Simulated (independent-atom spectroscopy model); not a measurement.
# Microprobe k-ratios of CsReF₆

Material: CsReF₆, density 4.963 g/cm³ (from a cell in the Crystallography Open Database). Simulated microprobe data: single-scattering Monte Carlo (8000 tracks, Dirac elastic cross sections, Joy-Luo stopping), k-ratios against notional pure-element standards, absorption on the way out, no fluorescence or Coster-Kronig feeding. H to Be give no line. Absorption of lines under 1 keV comes from tables that are poor there, so their k-ratios are uncertain by tens of per cent; lines near an edge of the matrix are ill-defined too.

Beam 20 keV at normal incidence, take-off angle 40°.

| line | mass share (%) | k-ratio | k / mass fraction | escaping fraction | mean depth (nm) |
| --- | --- | --- | --- | --- | --- |
| Cs Lα | 30.7 | 0.268 | 0.87 | 0.83 | 520 |
| Re Lα | 43.0 | 0.370 | 0.86 | 0.96 | 410 |
| F Kα | 26.3 | 0.0857 | 0.33 | 0.16 | 620 |

Run: 0.92 s of CPU time on 1 thread of Intel(R) Xeon(R) Processor @ 2.60GHz (shared host), peak memory 0.87 GiB. The time includes the standards where they had not yet been cached.
